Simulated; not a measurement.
## Trial inputs on TlI

All trials start from this input:

```yaml
crystal:
  lattice:
    - [4.198, 0.0, 0.0]
    - [0.0, 4.198, 0.0]
    - [0.0, 0.0, 4.198]
  atoms:
    - { symbol: Tl, position: [0.0, 0.0, 0.0] }
    - { symbol: I, position: [0.5, 0.5, 0.5] }
basis:
  ecutwfc: 420
kpoints:
  mp_grid: { grid: [4, 4, 4] }
hamiltonian:
  xc: pbe
scf:
  occupations: { method: gaussian, width: 0.1 }
output:
  forces: true
  stress: true
  eigenvalues: true
```

Command:

```bash
dft run input.yaml --threads 1 --pin off --max-ram 1331MiB --backend cpu --events-out ev --progress --plain --runs-dir out
```

The run converges in 6 SCF iterations on 10 irreducible k-points: pressure 1.37 GPa, gap on the sampled k-points 1.68 eV.

The inputs are trials, many of them unsound on purpose. Their numbers show the effect of the settings and aren't properties of the material. Each trial's input is given as a difference from the reference's; energies are extrapolated to zero smearing where there is one, and pressure is positive in compression.

Question: Trial 1:

```diff
 basis:
-  ecutwfc: 420
+  ecutwfc: "41 Ry"
 scf:
+  n_extra_bands: 2
+  mixing: { q_tf: 1.1 }
+  max_iter: 99
+accuracy: low
```

What happens?

Answer: The run converges in 6 SCF iterations on 10 irreducible k-points: energy 1.04 meV per atom below the reference, pressure 1.37 GPa, gap on the sampled k-points 1.68 eV.

Question: Trial 2:

```diff
 crystal:
   atoms:
-    - { symbol: Tl, position: [0.0, 0.0, 0.0] }
+    - { symbol: Tl, position: [0.0, 0.0, 0.0], spin: -5.0 }
 kpoints:
-  mp_grid: { grid: [4, 4, 4] }
+  mp_grid: { kspacing: 0.93 }
 hamiltonian:
-  xc: pbe
+  xc: lda
 scf:
-  occupations: { method: gaussian, width: 0.1 }
+  occupations: { method: fermi_dirac, width: 0.042 }
+  lower_state_search: "off"
+  n_extra_bands: 3
+  max_iter: 300
 output:
+  populations: true
+magnetization:
+  spin_polarized: true
+relax:
+  adjacent_minimum: "off"
+  f_tol: 0.003
+  max_steps: 10
```

What does the program give?

Answer: The relaxation ends after 1 step and 12 SCF iterations, 0.00 meV per atom in free energy under its start, at 36.99 Å³/atom: pressure 1.70 GPa, gap on the sampled k-points 1.33 eV, cell moment 0.00 μB. It warns that the bands leave little room for a larger moment; that the starting moments were lost; that the SCF threshold is loose for the stress.

Question: Trial 3 (origin moved):

```diff
 crystal:
   atoms:
-    - { symbol: Tl, position: [0.0, 0.0, 0.0] }
-    - { symbol: I, position: [0.5, 0.5, 0.5] }
+    - { symbol: Tl, position: [0.929, 0.588, 0.871] }
+    - { symbol: I, position: [1.429, 1.088, 1.371] }
 basis:
+  ecutrho_ratio: 2
 scf:
+  max_iter: 75
```

What does the program give?

Answer: The run converges in 6 SCF iterations on 10 irreducible k-points: energy 1.18 meV per atom below the reference, pressure 1.39 GPa, gap on the sampled k-points 1.68 eV. It warns that the density cutoff lies under the recommended one.

Question: Trial 4 (volume scaled):

```diff
 crystal:
   lattice:
-    - [4.198, 0.0, 0.0]
-    - [0.0, 4.198, 0.0]
-    - [0.0, 0.0, 4.198]
+    - [4.2532431772, 0.0, 0.0]
+    - [0.0, 4.2532431772, 0.0]
+    - [0.0, 0.0, 4.2532431772]
 basis:
-  ecutwfc: 420
+  ecutwfc: 550
 scf:
-  occupations: { method: gaussian, width: 0.1 }
+  occupations: { method: fixed }
+  mixing: { algorithm: broyden, ndim: 20 }
+  initial_density: { chi_scale: 0, normalization: atom }
+  max_iter: 96
```

What does the program give?

Answer: The run converges in 7 SCF iterations on 10 irreducible k-points: energy 9.67 meV per atom below the reference, pressure 0.54 GPa, gap on the sampled k-points 1.85 eV.

Question: Trial 5:

```diff
 basis:
+  ecutrho_ratio: 4
 scf:
-  occupations: { method: gaussian, width: 0.1 }
+  occupations: { method: tetrahedron }
+  lower_state_search: standard
+  max_iter: 30
+  convergence: { dr2_threshold: "1e-4 eV" }
```

What does the program give?

Answer: The run converges in 3 SCF iterations on 10 irreducible k-points: the reference's energy to 0.01 meV per atom, pressure 1.37 GPa, gap on the sampled k-points 1.68 eV. It warns that the printed bands weren't solved further after the SCF; that the SCF threshold is loose for the forces; that the SCF threshold is loose for the stress; that forces and stress under tetrahedra may miss the energy's slope.

Question: Trial 6:

```diff
 crystal:
+  symmetry: { detect: true }
 kpoints:
-  mp_grid: { grid: [4, 4, 4] }
+  mp_grid: { grid: [2, 2, 2] }
 scf:
-  occupations: { method: gaussian, width: 0.1 }
+  occupations: { method: fixed }
+  algorithm: direct_min
+  max_iter: 89
```

What happens?

Answer: The run converges in 5 SCF iterations on 4 irreducible k-points: energy 323 meV per atom above the reference, pressure 4.94 GPa, gap on the sampled k-points 1.51 eV.

Question: Trial 7:

```diff
 kpoints:
-  mp_grid: { grid: [4, 4, 4] }
+  mp_grid: { grid: [4, 4, 4], shift: [0.5, 0.5, 0] }
 hamiltonian:
-  xc: pbe
+  xc: pbesol
+  dispersion: d3bj
 scf:
-  occupations: { method: gaussian, width: 0.1 }
+  occupations: { method: fixed }
```

What does the program give?

Answer: The run converges in 7 SCF iterations on 9 irreducible k-points: pressure -2.29 GPa, gap on the sampled k-points 1.87 eV. It warns that the mesh lowers the symmetry.

Question: Trial 8:

```diff
 hamiltonian:
-  xc: pbe
+  xc: pbesol
```

What does the program give?

Answer: The run converges in 6 SCF iterations on 10 irreducible k-points: pressure -0.73 GPa, gap on the sampled k-points 1.59 eV.

Question: Trial 9:

```diff
 basis:
-  ecutwfc: 420
+  ecutwfc: "23 Ha"
```

What happens?

Answer: The run converges in 6 SCF iterations on 10 irreducible k-points: energy 1.12 meV per atom below the reference, pressure 1.37 GPa, gap on the sampled k-points 1.68 eV.

Question: Trial 10 (volume scaled):

```diff
 crystal:
   lattice:
-    - [4.198, 0.0, 0.0]
-    - [0.0, 4.198, 0.0]
-    - [0.0, 0.0, 4.198]
+    - [3.8259655988, 0.0, 0.0]
+    - [0.0, 3.8259655988, 0.0]
+    - [0.0, 0.0, 3.8259655988]
-basis:
-  ecutwfc: 420
+basis: {}
 kpoints:
-  mp_grid: { grid: [4, 4, 4] }
+  mp_grid: { grid: [1, 1, 1] }
 hamiltonian:
+  pseudopotentials: { kind: nc }
```

What does the program give?

Answer: The run converges in 7 SCF iterations on 1 irreducible k-point: at 952 eV, the cutoff that these potentials take when none is typed, pressure 18.60 GPa, gap on the sampled k-points 7.05 eV, on another set of potentials (valence electrons Tl 13, I 7; in the reference Tl 13, I 17).

Timing: 11 timed runs behind this (inputs of 2 atoms) took 1.3 to 3.9 s of wall time each (median 2.5 s), on one thread (processor not recorded). For example: PBEsol single point, 1.9 s; PBE single point (7 runs), 1.3 to 3.9 s each; PBEsol+D3(BJ) single point, 2.6 s; LDA relaxation, 3.5 s. Each time covers all that its run computed. The program was a development build.
